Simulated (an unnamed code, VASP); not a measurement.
Two plane-wave programs on MoSe2

Contents of INCAR:

```
ALGO     = Normal         # electronic algorithm
EDIFF    = 1E-6           # SCF threshold, eV
EDIFFG   = -0.02          # ionic threshold
ENCUT    = 600            # plane-wave cutoff, eV
IBRION   = 2              # ionic algorithm
ISIF     = 3              # what is computed and relaxed
ISMEAR   = -1             # smearing method
LASPH    = True           # aspherical terms in the spheres
LCHARG   = False          # write CHGCAR
LREAL    = False          # projectors in reciprocal space
LWAVE    = False          # write WAVECAR
NELM     = 60             # most SCF steps
NSW      = 60             # ionic steps
PREC     = Accurate       # precision mode
SIGMA    = 0.05           # smearing width, eV
```

The input KPOINTS:

```
k-points
0
Gamma
  9 9 2
```

POSCAR

```
MoSe2
1.0
    3.2880000000      0.0000000000      0.0000000000
   -1.6440000000      2.8474915276      0.0000000000
    0.0000000000      0.0000000000     12.9000000000
Mo Se
2 4
Direct
    0.6666666667      0.3333333333      0.7500000000
    0.3333333333      0.6666666667      0.2500000000
    0.6666666667      0.3333333333      0.3750000000
    0.3333333333      0.6666666667      0.8750000000
    0.6666666667      0.3333333333      0.1250000000
    0.3333333333      0.6666666667      0.6250000000
```

Contents of input.yaml:

```yaml
crystal:
  lattice:
    - [3.288, 0.0, 0.0]
    - [-1.644, 2.8474915276, 0.0]
    - [0.0, 0.0, 12.9]
  atoms:
    - { symbol: Mo, position: [0.6666666667, 0.3333333333, 0.75] }
    - { symbol: Mo, position: [0.3333333333, 0.6666666667, 0.25] }
    - { symbol: Se, position: [0.6666666667, 0.3333333333, 0.375] }
    - { symbol: Se, position: [0.3333333333, 0.6666666667, 0.875] }
    - { symbol: Se, position: [0.6666666667, 0.3333333333, 0.125] }
    - { symbol: Se, position: [0.3333333333, 0.6666666667, 0.625] }
hamiltonian:
  xc: lda
  pseudopotentials: { kind: paw }
kpoints:
  mp_grid: { grid: [9, 9, 2] }
scf:
  occupations: { method: fermi_dirac, width: 0.05 }
output:
  forces: true
  stress: true
relax:
  f_tol: 0.01
  max_steps: 40
  cell: { stress_tol: 0.05 }
```

Alike in both runs: task relaxation of cell and atoms; functional LDA; k mesh 9 × 9 × 2; occupations fermi-dirac, width 0.05 eV; no spin polarisation.

|  | VASP | unnamed code |
| --- | --- | --- |
| version | VASP 6.6.1 | unnamed code |
| potentials or method | VASP PAW LDA potentials, release 64 (Mo_sv, Se) | unnamed-code PAW |
| plane-wave cutoff (eV) | 600 | 420 |
| valence electrons in the cell | 52 | 92 |

```csv
,VASP,unnamed code,unnamed code less VASP
relaxed volume (Å³/atom),19.44,19.41,-0.036
relaxed cell length with the largest relative difference (Å),3.254,3.248,-0.0054
energy change over the relaxation (meV/atom),-12,-11,+0.9
```

The two sets of potentials don't hold the same shells in valence.

Caveats: the plane-wave basis is chosen anew once the cell has moved, so the energies of steps on either side of that aren't comparable (unnamed code); the PAW data sets come from PBE, with cores solved anew for the run's functional, which leaves a small shift of forces and pressure (unnamed code). A k mesh can miss the band edges. LDA usually gives volumes a few per cent too small.

How long it took:

|  | VASP | unnamed code |
| --- | --- | --- |
| wall time | not given | 40 s |
| run on | 1 core | 2 threads |
| processor | AMD EPYC 9R45 (Zen 5) | Intel Xeon at 2.5 GHz (Skylake/Cascade Lake) |
| launch command | `mpirun -np 1 vasp_std > vasp.out` | `dft run input.yaml --threads 2 --pin off --max-ram 5632MiB --backend cpu --events-out ev --progress --plain --runs-dir out` |

Each run was timed once on a shared host, so it is rough. The unnamed code's time covers its whole relaxation, of 6 steps. The unnamed code was a development build. These times show the scale of the cost.
